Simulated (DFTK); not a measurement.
A run of DFTK 0.8.2 is set up as follows.

The input run.jl:

```julia
using DFTK
using PseudoPotentialData
using Unitful, UnitfulAtomic
using LinearAlgebra, Printf
include("save.jl")
disable_threading()

lines     = readlines("POSCAR")
lattice   = austrip(1u"Å") * parse(Float64, lines[2]) * hcat([parse.(Float64, split(l)) for l in lines[3:5]]...)
symbols   = vcat([fill(Symbol(s), parse(Int, n)) for (s, n) in zip(split(lines[6]), split(lines[7]))]...)
positions = [parse.(Float64, split(l)[1:3]) for l in lines[9:8+length(symbols)]]
pseudopotentials = Dict(:I => "I.upf")
elements = Dict(s => ElementPsp(s, pseudopotentials; rcut=10.0) for s in unique(symbols))
atoms    = [elements[s] for s in symbols]

build_model(lattice, positions; symmetries=true) =
    model_DFT(lattice, atoms, positions;
              functionals=[:gga_x_rpbe, :gga_c_pbe],
              temperature=austrip(0.05u"eV"),
              smearing=Smearing.FermiDirac(),
              symmetries)
Ecut  = 30.0  # hartree
kgrid = [5, 5, 5]
tol   = 1e-6
to_GPa = ustrip(uconvert(u"GPa", 1u"hartree/bohr^3"))

results["points"] = []
for scale in [0.94, 0.96, 0.98, 1.0, 1.02, 1.04, 1.06]
    println("\n=== scale = ", scale)
    model = build_model(cbrt(scale) * lattice, positions)
    basis = PlaneWaveBasis(model; Ecut, kgrid)
    t0 = time()
    scfres = self_consistent_field(basis;
                                   tol,
                                   nbandsalg=AdaptiveBands(model; n_bands_converge=8))
    seconds = time() - t0
    @printf "SCF: %d iterations, %.1f s\n" scfres.n_iter seconds
    forces = compute_forces_cart(scfres)
    stress = compute_stresses_cart(scfres)
    @printf "V = %.5f Å^3  F = %.8f Ha  max force = %.5f eV/Å  p = %.4f GPa\n" ustrip(auconvert(u"Å^3", model.unit_cell_volume)) scfres.energies.total ustrip(auconvert(u"eV/Å", maximum(norm, forces))) (-tr(stress) / 3 * to_GPa)
    push!(results["points"], save_scf!(scfres; forces, stress, d=Dict{String,Any}("seconds" => seconds, "n_matvec" => get(scfres, :n_matvec, 0))))
end

# third-order Birch-Murnaghan fit in x = V^(-2/3)
V = [0.94, 0.96, 0.98, 1.0, 1.02, 1.04, 1.06] * abs(det(lattice))
E = [p["total"] for p in results["points"]]
x = V .^ (-2 / 3)
c = [x .^ 0 x x .^ 2 x .^ 3] \ E
Δ = c[3]^2 - 3c[2] * c[4]
if Δ > 0
    x0 = (-c[3] + sqrt(Δ)) / 3c[4]
    B0 = 4 / 9 * x0^(7 / 2) * (2c[3] + 6c[4] * x0)
    @printf "V0 = %.4f Å^3  B0 = %.2f GPa\n" ustrip(auconvert(u"Å^3", x0^(-3 / 2))) B0 * to_GPa
end
```

Contents of POSCAR:

```
I
1.0
    0.0000000000      2.3656004428      3.9098401324
    2.1922454667      0.0000000000      3.9098401324
    2.1922454667      2.3656004428      0.0000000000
I
1
Direct
    0.0000000000      0.0000000000      0.0000000000
```

Potentials or basis: SPMS 1.0 (PBE).

Launch:

```console
$ julia --threads=1 run.jl  # save.jl only writes the numbers to a file and isn't shown; printed stress counts tension as positive; times include loading and compiling
```

Problem. Estimate the equilibrium volume.

Solution. 43.78 Å³/atom (rough: see the caveat).

Problem. Predict the bulk modulus at fixed shape and positions.

Solution. 18.2 GPa (rough).

Energy against volume, from the lowest point:
| volume (Å³/atom) | energy (meV/atom) |
| --- | --- |
| 38.120 | 55.29 |
| 38.931 | 38.53 |
| 39.742 | 25.28 |
| 40.553 | 15.13 |
| 41.364 | 7.74 |
| 42.175 | 2.78 |
| 42.986 | 0.00 |

Caveat: the k mesh is coarse (spacing up to 0.42 Å⁻¹), so the values aren't converged; the minimum lies near or beyond the end of the volumes run; the cell was scaled at fixed shape and fractional positions, which overstates the stiffness of a crystal with free parameters, most of all of layers and chains; the potentials were made for another functional, which shifts forces and pressure. Spin-orbit coupling is left out, which matters for the levels of I.

Cost: the RPBE equation of state behind this took 14 min of wall time on one thread of Intel Xeon Platinum 8488C (Sapphire Rapids). The host was shared with other jobs.
